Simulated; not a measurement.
A plane-wave DFT run (scalar-relativistic PAW potentials unless the input names others): input and command.

```yaml
crystal:
  lattice:
    - [-4.1653013447, -2.4048378526, 3.4007655166]
    - [4.1653013447, -2.4048378526, 3.4007655166]
    - [0.0, 4.8096757052, 3.4007655166]
  atoms:
    - { symbol: Ag, position: [0.0085166445, 0.0085060095, 0.0085060095], spin: 2.0 }
    - { symbol: Ag, position: [0.5085060095, 0.5085166445, 0.0085060095] }
    - { symbol: Ag, position: [0.5085060095, 0.0085060095, 0.5085166445] }
    - { symbol: Cu, position: [0.0085037188, 0.5085037188, 0.5085037188] }
    - { symbol: Cl, position: [0.7781605779, 0.7388243287, 0.7388243287] }
    - { symbol: Cl, position: [0.2388243287, 0.2781605779, 0.7388243287] }
    - { symbol: Cl, position: [0.2388243287, 0.7388243287, 0.2781605779] }
    - { symbol: Cl, position: [0.7781530627, 0.2781530627, 0.2781530627] }
basis:
  ecutwfc: 420
kpoints:
  mp_grid: { grid: [6, 6, 6] }
hamiltonian:
  xc: pbe
scf:
  occupations: { method: gaussian, width: 0.01 }
  max_iter: 60
output:
  forces: true
  eigenvalues: true
  stress: true
```

```bash
dft run input.yaml --threads 1 --pin off --max-ram 2560MiB --backend cpu --events-out ev --progress --plain --runs-dir out
```

Will this input run?

The program refuses it, because of a moment without spin polarisation (crystal.atoms[0].spin: not typed → 2.0). Without that key it is accepted.

Abridged log:
```
Error: inconsistent input (magnetization.spin_polarized): false but per-atom `spin:`, `per_species`, `initial_magnetization`, `magnetic_field`, or `spin_locking` is set
```